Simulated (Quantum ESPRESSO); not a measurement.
# PIr2 (Fm-3m) in Quantum ESPRESSO: reference runs

Reference runs on PIr2: the cell as given and a disturbed copy.

All numbers are computed with Quantum ESPRESSO 7.5; they aren't measurements. Logs are shortened: lines on timing, memory, paths and dates and some standing lists are left out, and cuts for length are marked.

## 1. The structure

It takes space group Fm-3m (No. 225, cubic). The conventional cell has a = 5.535 Å, b = 5.535 Å, c = 5.535 Å, α = 90.00°, β = 90.00°, γ = 90.00°. Ir (site symmetry -43m) is surrounded by 4 P at 2.40 Å. P (site symmetry m-3m) is surrounded by 8 Ir at 2.40 Å.

## 2. Single point, PBEsol

File pw.in:

```
&CONTROL
  calculation = 'scf'
  prefix = 'pwscf'
  outdir = './tmp'
  pseudo_dir = './pseudo'
  tprnfor = .true.
  tstress = .true.
  disk_io = 'low'
/
&SYSTEM
  ibrav = 0
  nat = 3
  ntyp = 2
  ecutwfc = 45
  ecutrho = 360
  nbnd = 25
  occupations = 'smearing'
  smearing = 'fd'
  degauss = 0.00367493
/
&ELECTRONS
  conv_thr = 6d-10
  electron_maxstep = 120
  mixing_beta = 0.5
/
ATOMIC_SPECIES
Ir   192.2170 ir_pbesol_v1.2.uspp.F.UPF
P     30.9738 p_pbesol_v1.5.uspp.F.UPF
CELL_PARAMETERS angstrom
   0.0000000000    2.7675000000    2.7675000000
   2.7675000000    0.0000000000    2.7675000000
   2.7675000000    2.7675000000    0.0000000000
ATOMIC_POSITIONS crystal
Ir     0.7500000000    0.7500000000    0.7500000000
Ir     0.2500000000    0.2500000000    0.2500000000
P      0.0000000000    0.0000000000    0.0000000000
K_POINTS automatic
8 8 8 0 0 0
```

File pp_density.in:

```
&INPUTPP
  prefix = 'pwscf'
  outdir = './tmp'
  filplot = 'density.dat'
  plot_num = 0
/
&PLOT
  nfile = 1
  filepp(1) = 'density.dat'
  iflag = 3
  output_format = 6
  fileout = 'density.cube'
/
```

File pp_potential.in:

```
&INPUTPP
  prefix = 'pwscf'
  outdir = './tmp'
  filplot = 'potential.dat'
  plot_num = 11
/
&PLOT
  nfile = 1
  filepp(1) = 'potential.dat'
  iflag = 3
  output_format = 6
  fileout = 'potential.cube'
/
```

Potentials or basis: GBRV 1.5 PBEsol.

On the command line:

```sh
OMP_NUM_THREADS=1 mpirun -n 2 pw.x -nk 2 -in pw.in > pw.out
OMP_NUM_THREADS=1 mpirun -n 1 pp.x -in pp_density.in > pp_density.out
OMP_NUM_THREADS=1 mpirun -n 1 pp.x -in pp_potential.in > pp_potential.out
```

pw.out:

```text
This program is part of the open-source Quantum ESPRESSO suite
     for quantum simulation of materials; please cite
         "P. Giannozzi et al., J. Phys.:Condens. Matter 21 395502 (2009);
         "P. Giannozzi et al., J. Phys.:Condens. Matter 29 465901 (2017);
         "P. Giannozzi et al., J. Chem. Phys. 152 154105 (2020);
     in publications or presentations arising from this work. More details at

     Message from routine setup:
     using ibrav=0 with symmetry is DISCOURAGED, use correct ibrav instead

     K-points division:     npool     =       2
     Subspace diagonalization in iterative solution of the eigenvalue problem:
     a serial algorithm will be used

     G-vector sticks info
     --------------------
     sticks:   dense  smooth     PW     G-vecs:    dense   smooth      PW
     Sum        1369     673    211                33079    11575    1989

     Using Slab Decomposition

     bravais-lattice index     =            0
     lattice parameter (alat)  =       7.3961  a.u.
     unit-cell volume          =     286.0813 (a.u.)^3
     number of atoms/cell      =            3
     number of atomic types    =            2
     number of electrons       =        35.00
     number of Kohn-Sham states=           25
     kinetic-energy cutoff     =      45.0000  Ry
     charge density cutoff     =     360.0000  Ry
     scf convergence threshold =      6.0E-10
     mixing beta               =       0.5000
     number of iterations used =            8  plain     mixing
     Exchange-correlation= SLA  PW   PSX  PSC
                           (   1   4  10   8   0   0   0)

     celldm(1)=   7.396078  celldm(2)=   0.000000  celldm(3)=   0.000000
     celldm(4)=   0.000000  celldm(5)=   0.000000  celldm(6)=   0.000000

     crystal axes: (cart. coord. in units of alat)
               a(1) = (   0.000000   0.707107   0.707107 )
               a(2) = (   0.707107   0.000000   0.707107 )
               a(3) = (   0.707107   0.707107   0.000000 )

     reciprocal axes: (cart. coord. in units 2 pi/alat)
               b(1) = ( -0.707107  0.707107  0.707107 )
               b(2) = (  0.707107 -0.707107  0.707107 )
               b(3) = (  0.707107  0.707107 -0.707107 )

     PseudoPot. # 1 for Ir read from file:
     ir_pbesol_v1.2.uspp.F.UPF
     Pseudo is Ultrasoft + core correction, Zval = 15.0
     Generated by new atomic code, or converted to UPF format
     Using radial grid of  983 points,  7 beta functions with:
                l(1) =   0
                l(2) =   0
                l(3) =   1
                l(4) =   1
                l(5) =   1
                l(6) =   2
                l(7) =   2
     Q(r) pseudized with  8 coefficients,  rinner =    1.400   1.400   1.400
                                                       1.400   1.400

     PseudoPot. # 2 for P  read from file:
     p_pbesol_v1.5.uspp.F.UPF
     Pseudo is Ultrasoft + core correction, Zval =  5.0
     Generated by new atomic code, or converted to UPF format
     Using radial grid of  903 points,  6 beta functions with:
                l(1) =   0
                l(2) =   0
                l(3) =   1
                l(4) =   1
                l(5) =   2
                l(6) =   2
     Q(r) pseudized with  8 coefficients,  rinner =    1.300   1.300   1.300
                                                       1.300   1.300

     atomic species   valence    mass     pseudopotential
     Ir               15.00   192.21700     Ir( 1.00)
     P                 5.00    30.97380     P ( 1.00)

     48 Sym. Ops., with inversion, found

   Cartesian axes

     site n.     atom                  positions (alat units)
         1        Ir     tau(   1) = (   1.0606602   1.0606602   1.0606602  )
         2        Ir     tau(   2) = (   0.3535534   0.3535534   0.3535534  )
         3        P      tau(   3) = (   0.0000000   0.0000000   0.0000000  )

     number of k points=    29  Fermi-Dirac smearing, width (Ry)=  0.0037
                       cart. coord. in units 2pi/alat
        k(    1) = (   0.0000000   0.0000000   0.0000000), wk =   0.0039062
        k(    2) = (   0.0883883   0.0883883  -0.0883883), wk =   0.0312500
        k(    3) = (   0.1767767   0.1767767  -0.1767767), wk =   0.0312500
        k(    4) = (   0.2651650   0.2651650  -0.2651650), wk =   0.0312500
        k(    5) = (  -0.3535534  -0.3535534   0.3535534), wk =   0.0156250
        k(    6) = (   0.1767767   0.0000000   0.0000000), wk =   0.0234375
[... 21 lines left out ...]
        k(   28) = (  -0.7071068   0.1767767  -0.0000000), wk =   0.0468750
        k(   29) = (  -0.7071068   0.3535534   0.0000000), wk =   0.0234375

     Dense  grid:    33079 G-vectors     FFT dimensions: (  45,  45,  45)

     Smooth grid:    11575 G-vectors     FFT dimensions: (  32,  32,  32)

     Initial potential from superposition of free atoms

     starting charge      33.9998, renormalised to      35.0000

     negative rho (up, down):  7.428E-01 0.000E+00
     Starting wfcs are   28 randomized atomic wfcs

     Self-consistent Calculation

     iteration #  1     ecut=    45.00 Ry     beta= 0.50
     Davidson diagonalization with overlap
     ethr =  1.00E-02,  avg # of iterations =  4.7

     negative rho (up, down):  6.382E-01 0.000E+00

     total energy              =    -378.04837584 Ry
     estimated scf accuracy    <       2.42244561 Ry

     iteration #  2     ecut=    45.00 Ry     beta= 0.50
     Davidson diagonalization with overlap
     ethr =  6.92E-03,  avg # of iterations =  2.0
[... 10 lines left out ...]
     negative rho (up, down):  6.449E-01 0.000E+00

     total energy              =    -378.89923077 Ry
     estimated scf accuracy    <       0.00704071 Ry

     iteration #  4     ecut=    45.00 Ry     beta= 0.50
     Davidson diagonalization with overlap
     c_bands:  1 eigenvalues not converged
     ethr =  2.01E-05,  avg # of iterations =  5.4

     negative rho (up, down):  6.423E-01 0.000E+00

     total energy              =    -378.90103657 Ry
     estimated scf accuracy    <       0.00098918 Ry

     iteration #  5     ecut=    45.00 Ry     beta= 0.50
     Davidson diagonalization with overlap
     ethr =  2.83E-06,  avg # of iterations =  7.8
[... 51 lines left out ...]
     iteration # 11     ecut=    45.00 Ry     beta= 0.50
     Davidson diagonalization with overlap
     ethr =  2.05E-12,  avg # of iterations =  2.1

     negative rho (up, down):  6.425E-01 0.000E+00

     End of self-consistent calculation

          k = 0.0000 0.0000 0.0000 (  1459 PWs)   bands (ev):

   -29.2552 -29.2552 -29.2552 -28.9712 -28.9712 -28.9712   5.5014  12.3729
    12.3729  12.3729  14.0039  14.0039  19.4190  19.4190  19.4190  20.3889
    21.5769  21.5769  24.4139  24.4139  24.4139  24.9659  24.9659  24.9659
    31.2526

          k = 0.0884 0.0884-0.0884 (  1444 PWs)   bands (ev):

   -29.2463 -29.2449 -29.2449 -28.9844 -28.9826 -28.9826   5.7002  12.2943
    12.5055  12.5055  14.1797  14.1797  19.0062  19.1501  19.1501  20.8271
    20.8271  20.8867  22.9699  24.2911  24.2911  25.2153  25.9106  25.9106
    31.2909
[... 15 lines left out ...]
          k =-0.3536-0.3536 0.3536 (  1458 PWs)   bands (ev):

   -29.1325 -29.1228 -29.1190 -29.1190 -29.1150 -29.1150   7.1104  12.2161
    13.5694  13.5694  16.2047  16.2047  17.0474  17.1411  17.1411  17.3384
    17.3384  17.4738  23.7638  24.4041  24.4041  28.0807  28.0807  28.1945
    30.8456

          k = 0.1768 0.0000 0.0000 (  1439 PWs)   bands (ev):

   -29.2613 -29.2613 -29.2052 -29.0266 -28.9665 -28.9665   5.7641  12.0735
    12.6593  12.6593  14.1181  14.3274  18.8685  18.8685  19.2567  19.9978
    21.0289  21.5550  23.5683  23.5683  23.7166  25.4530  25.9933  25.9933
    31.3074

          k = 0.2652 0.0884-0.0884 (  1455 PWs)   bands (ev):

   -29.2571 -29.2561 -29.1525 -29.0849 -28.9749 -28.9738   6.1746  11.8968
    12.9708  13.0339  14.4081  14.7632  18.1409  18.2341  18.2569  19.4568
    20.6498  21.5525  22.0729  23.5109  23.5377  26.0563  26.9925  27.0928
    31.3068
[... 22 lines left out ...]
          k =-0.0884-0.2652 0.2652 (  1453 PWs)   bands (ev):

   -29.2681 -29.1656 -29.1603 -29.0784 -29.0716 -28.9656   6.5587  12.0915
    13.0016  13.2831  14.8138  15.2579  17.2775  17.9450  17.9811  18.7660
    18.8045  20.7212  22.6984  23.7046  23.8275  26.1901  27.1200  28.9032
    31.2788

          k = 0.0000-0.1768 0.1768 (  1456 PWs)   bands (ev):

   -29.2675 -29.2127 -29.2096 -29.0237 -29.0196 -28.9619   6.0061  12.1340
    12.6291  12.8910  14.3401  14.5693  18.2740  18.7145  18.9149  19.6664
    20.0960  21.5456  23.0193  23.0839  23.9901  25.6330  26.1292  27.5185
    31.3042

          k = 0.3536 0.0000 0.0000 (  1475 PWs)   bands (ev):

   -29.2760 -29.2760 -29.1588 -29.0834 -28.9552 -28.9552   6.4345  11.5074
    13.4474  13.4474  14.4111  15.0050  17.0451  17.9119  17.9119  19.7228
    21.5024  21.7400  21.9722  21.9722  23.4103  25.5979  27.9159  27.9159
    30.3303

          k = 0.4419 0.0884-0.0884 (  1454 PWs)   bands (ev):

   -29.2730 -29.2718 -29.2263 -29.0193 -28.9624 -28.9614   6.8897  11.4252
    13.7960  13.9040  14.7734  15.3075  16.0943  17.4475  17.4926  19.5467
    20.1311  20.3824  21.7594  22.2972  24.4770  26.1042  28.5931  28.6669
    30.1913
[... 8 lines left out ...]
          k =-0.0884-0.4419 0.4419 (  1471 PWs)   bands (ev):

   -29.3011 -29.2025 -29.1960 -29.0447 -29.0392 -28.9410   7.3386  12.4422
    12.8812  13.8870  15.2465  16.0446  16.1671  16.9869  17.4821  18.0581
    18.3984  19.0963  22.1904  22.6536  24.9340  27.9744  28.6494  29.3289
    30.1429

          k = 0.0000-0.3536 0.3536 (  1464 PWs)   bands (ev):

   -29.2978 -29.1433 -29.1354 -29.1048 -29.0986 -28.9394   7.0199  12.2383
    13.2665  13.3940  15.0846  16.0662  16.4040  16.9242  17.4976  18.3574
    18.4971  20.4148  22.2934  22.9956  24.2701  26.9123  27.7860  30.1463
    30.7171

          k = 0.5303-0.0000 0.0000 (  1455 PWs)   bands (ev):

   -29.2906 -29.2906 -29.2888 -28.9597 -28.9439 -28.9439   7.1727  11.0993
    14.4348  14.4348  14.7333  15.2250  15.3077  17.3779  17.3779  19.8428
    20.1856  20.1856  21.4505  21.4947  25.2776  25.4969  28.8136  30.1581
    30.1667

          k =-0.0884-0.6187 0.6187 (  1463 PWs)   bands (ev):

   -29.3249 -29.2840 -29.2829 -28.9536 -28.9526 -28.9238   7.4336  11.2064
    14.0617  14.6355  15.0101  15.0870  15.6028  17.4332  17.4589  19.0774
    19.1159  19.6655  21.6606  21.6769  25.5442  26.5355  28.5161  29.4117
    31.3137

          k = 0.0000-0.5303 0.5303 (  1472 PWs)   bands (ev):

   -29.3290 -29.2535 -29.2497 -28.9893 -28.9861 -28.9171   7.4983  11.7686
    13.3178  14.3943  15.0237  15.4012  16.1674  17.5081  17.7905  17.9799
    18.6936  19.1001  21.8432  21.9772  25.3558  28.0604  28.8260  28.8459
    30.6427

          k =-0.7071 0.0000 0.0000 (  1428 PWs)   bands (ev):

   -29.3420 -29.2966 -29.2966 -28.9391 -28.9391 -28.9079   7.5037  10.9801
    14.5801  14.8771  14.9045  14.9045  15.2164  17.5205  17.5205  19.0946
    19.0946  19.8994  21.4292  21.6959  25.4353  26.4784  28.2459  29.5653
    31.3148

          k = 0.3536 0.1768 0.0000 (  1450 PWs)   bands (ev):

   -29.2824 -29.2253 -29.1532 -29.0887 -29.0095 -28.9506   6.6108  11.7641
    13.3139  13.4546  14.6996  15.2278  17.0581  17.3425  17.9775  19.2895
    19.4988  21.3941  22.4428  22.4457  23.8995  26.6468  26.8546  28.9888
    30.5166

          k =-0.2652-0.4419 0.6187 (  1462 PWs)   bands (ev):

   -29.2844 -29.2151 -29.1777 -29.0610 -29.0287 -28.9532   7.0974  11.9790
    13.3735  13.7441  15.2246  15.6712  16.3595  16.8571  17.7191  18.2290
    18.8118  19.8024  22.3308  22.6681  24.9411  27.2833  27.5562  29.4564
    30.9298
[... 15 lines left out ...]
          k =-0.0884-0.4419 0.6187 (  1466 PWs)   bands (ev):

   -29.3134 -29.2951 -29.1881 -29.0513 -28.9447 -28.9322   7.4685  11.9307
    13.0706  14.3315  15.3499  15.5109  15.9742  17.2510  17.7968  18.0505
    18.8197  19.0133  21.8517  21.9609  25.9836  27.5194  28.3927  28.9038
    31.3078

          k = 0.0000-0.3536 0.5303 (  1463 PWs)   bands (ev):

   -29.3133 -29.2669 -29.1255 -29.1146 -28.9761 -28.9281   7.3995  12.3746
    12.7240  14.1188  15.2888  15.8874  15.9370  17.1704  17.5923  18.0133
    18.7214  19.1940  21.9817  22.1090  25.6767  27.7151  28.2864  29.1264
    30.5879

          k =-0.7071 0.1768-0.0000 (  1460 PWs)   bands (ev):

   -29.3356 -29.3031 -29.2453 -28.9925 -28.9346 -28.9125   7.5245  11.3809
    13.6401  14.5509  15.1292  15.5048  15.6312  17.4122  17.7645  18.3211
    18.8417  19.5125  21.6528  21.7433  25.9431  26.9699  28.4986  28.9643
    31.3157

          k =-0.7071 0.3536 0.0000 (  1448 PWs)   bands (ev):

   -29.3229 -29.3159 -29.1199 -29.1199 -28.9251 -28.9220   7.5455  12.4073
    12.4073  14.3595  15.6339  15.6339  15.9025  17.4168  17.4168  18.1881
    18.5805  18.9538  21.7914  21.7914  27.3572  27.3572  27.6426  28.6024
    31.3148

     the Fermi energy is    19.9828 ev

!    total energy              =    -378.90127886 Ry
     estimated scf accuracy    <          7.9E-13 Ry
     smearing contrib. (-TS)   =      -0.00042407 Ry
     internal energy E=F+TS    =    -378.90085479 Ry

     The total energy is F=E-TS. E is the sum of the following terms:
     one-electron contribution =     -44.80830361 Ry
     hartree contribution      =      50.63609202 Ry
     xc contribution           =    -106.63382203 Ry
     ewald contribution        =    -278.09482116 Ry

     convergence has been achieved in  11 iterations

     negative rho (up, down):  6.425E-01 0.000E+00

     Forces acting on atoms (cartesian axes, Ry/au):

     atom    1 type  1   force =    -0.00000000    0.00000000   -0.00000000
     atom    2 type  1   force =     0.00000000   -0.00000000    0.00000000
     atom    3 type  2   force =     0.00000000    0.00000000   -0.00000000

     Total force =     0.000000     Total SCF correction =     0.000000

     Computing stress (Cartesian axis) and pressure

     negative rho (up, down):  6.425E-01 0.000E+00
          total   stress  (Ry/bohr**3)                   (kbar)     P=       -2.92
  -0.00001987   0.00000000   0.00000000           -2.92        0.00        0.00
   0.00000000  -0.00001987  -0.00000000            0.00       -2.92       -0.00
   0.00000000  -0.00000000  -0.00001987            0.00       -0.00       -2.92

=------------------------------------------------------------------------------=
   JOB DONE.
=------------------------------------------------------------------------------=
```

It took 14 s on 2 MPI ranks of Arm Neoverse V2, shared host; peak memory 0.26 GiB.

What came out:

```yaml
Free_energy: -5155.2145 eV
Pressure: -0.3 GPa
Band_gap_on_the_k_mesh: none (metal or under the smearing width)
```

Levels at points of the mesh, in eV from the Fermi level:
| k point | band 16 | band 17 | band 18 | band 19 | band 20 | band 21 |
| --- | --- | --- | --- | --- | --- | --- |
| (0.00, 0.00, 0.00) | 0.41 | 1.59 | 1.59 | 4.43 | 4.43 | 4.43 |
| (0.00, 0.00, -0.50) | -2.64 | -2.64 | -2.51 | 3.78 | 4.42 | 4.42 |
| (0.00, -0.50, -0.50) | -0.89 | -0.89 | -0.08 | 1.45 | 1.71 | 5.45 |

## 3. Single point, PBEsol (atoms moved at random, drawn with an rms of 0.05 Å)

pw.in, as its differences from that of step 2:

```diff
@@ -7,3 +7,3 @@
   tstress = .true.
-  disk_io = 'low'
+  disk_io = 'nowf'
 /
@@ -33,5 +33,5 @@
 ATOMIC_POSITIONS crystal
-Ir     0.7500000000    0.7500000000    0.7500000000
-Ir     0.2500000000    0.2500000000    0.2500000000
-P      0.0000000000    0.0000000000    0.0000000000
+Ir     0.7493020000    0.7481760000    0.7597090000
+Ir     0.2376690000    0.2520630000    0.2591990000
+P      0.0071980000   -0.0091000000    0.0126800000
 K_POINTS automatic
```

Potentials or basis: GBRV 1.5 PBEsol.

On the command line:

```sh
OMP_NUM_THREADS=1 mpirun -n 2 pw.x -nk 2 -in pw.in > pw.out
```

Run time: 64 s. Hardware: 2 MPI ranks of Arm Neoverse V2, shared host; peak memory 0.38 GiB.

Results (log left out):

```yaml
Free_energy: -5155.1898 eV
Pressure: 0.1 GPa
Largest_force: 0.766 eV/Å
Band_gap_on_the_k_mesh: none (metal or under the smearing width)
```

Forces on the atoms (eV/Å):
```
Ir   0.034 -0.146 -0.189
Ir  -0.190  0.675  0.308
P    0.155 -0.529 -0.119
```

Stress tensor (GPa, compression positive):
```
0.02 0.05 0.29
0.05 0.20 0.02
0.29 0.02 0.12
```

Levels at points of the mesh, in eV from the Fermi level:
| k point | band 14 | band 15 | band 16 | band 17 | band 18 | band 19 | band 20 | band 21 | band 22 | band 23 |
| --- | --- | --- | --- | --- | --- | --- | --- | --- | --- | --- |
| (0.00, 0.00, 0.00) | -0.56 | -0.54 | 0.44 | 1.58 | 1.59 | 4.30 | 4.42 | 4.49 | 4.97 | 5.02 |
| (0.00, 0.00, -0.50) | -2.90 | -2.81 | -2.72 | -2.57 | -2.39 | 3.73 | 4.39 | 4.51 | 7.95 | 8.23 |
| (0.00, -0.50, -0.50) | -2.47 | -2.46 | -0.91 | -0.88 | -0.07 | 1.45 | 1.72 | 5.46 | 6.48 | 8.28 |
| (0.50, 0.50, 0.50) | -2.94 | -2.88 | -2.75 | -2.61 | -2.48 | 3.79 | 4.34 | 4.42 | 8.05 | 8.25 |
| (-0.50, 0.00, 0.00) | -2.78 | -2.70 | -2.65 | -2.54 | -2.33 | 3.71 | 4.51 | 4.55 | 7.95 | 8.07 |
| (0.00, -0.50, 0.00) | -2.93 | -2.86 | -2.73 | -2.56 | -2.44 | 3.77 | 4.36 | 4.45 | 8.00 | 8.23 |
| (-0.50, 0.00, -0.50) | -2.45 | -2.45 | -0.94 | -0.84 | -0.08 | 1.44 | 1.73 | 5.45 | 6.49 | 8.29 |
| (-0.50, -0.50, 0.00) | -2.47 | -2.46 | -0.93 | -0.86 | -0.07 | 1.44 | 1.72 | 5.46 | 6.48 | 8.28 |
